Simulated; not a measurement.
## Bands of FeRh

```
Fe Rh
1.0
     2.99300    0.00000    0.00000
     0.00000    2.99300    0.00000
     0.00000    0.00000    2.99300
Fe Rh
1 1
Direct
  0.00000 0.00000 0.00000
  0.50000 0.50000 0.50000
```

Atoms are numbered in the order listed.

The cell is COD entry 1541194, as deposited and not checked against the literature; nothing was relaxed.

The magnetic state is the one reached from the start moments; no search over orders was made, so it needn't be the ground state.

Computed with an electronic-structure code, DFT, PBE, all-electron LAPW, scalar-relativistic.

Numerical set-up: a Γ-centred 11×11×11 k mesh, Fermi–Dirac smearing of 0.08 eV, basis error target 0.5 meV/atom, spin-polarised from start moments Fe1 3 μB, ending with a cell moment of 4.23 μB.

Points in fractions of the reciprocal vectors of this cell: Γ (0, 0, 0), X (0, 0.5, 0), M (0.5, 0.5, 0), R (0.5, 0.5, 0.5). The path joins them by straight lines in the order Γ–X–M–Γ–R–X–R–M; legs that retrace an earlier one aren't tabulated. Energies are in eV from the Fermi level.

Task: Is there a gap?

Result: none: bands cross the Fermi level, a metal.

Task: List the levels between -5 and 5 eV at the symmetry points.

Result: 
Γ spin-up: -3.45 (×3), -1.96 (×2), -0.43 (×3)
Γ spin-down: -4.65 (×2), -1.73 (×3), 0.75 (×2), 1.61 (×3)
X spin-up: -4.89, -4.05, -3.99, -3.08 (×2), -2.66 (×2), -2.60, -1.40, -1.21, 0.77
X spin-down: -4.94, -3.90, -3.28, -2.04 (×2), -1.02, -0.72, -0.29 (×2), 0.42, 1.62, 1.79
M spin-up: -4.55 (×2), -2.37, -2.23, -1.65, -0.67, -0.25 (×2), 0.24 (×2)
M spin-down: -4.50, -3.11 (×2), 0.34, 0.38, 0.44 (×2), 0.84, 1.29, 1.95 (×2)
R spin-up: -4.57 (×3), -3.91 (×3), -2.34 (×2), -0.60 (×2)
R spin-down: -4.06 (×3), -1.64 (×3), 0.46 (×2), 1.33 (×2)

Cost: the run behind this (2 atoms in its input) took 31 s on one thread (processor not recorded). The program was a development build.
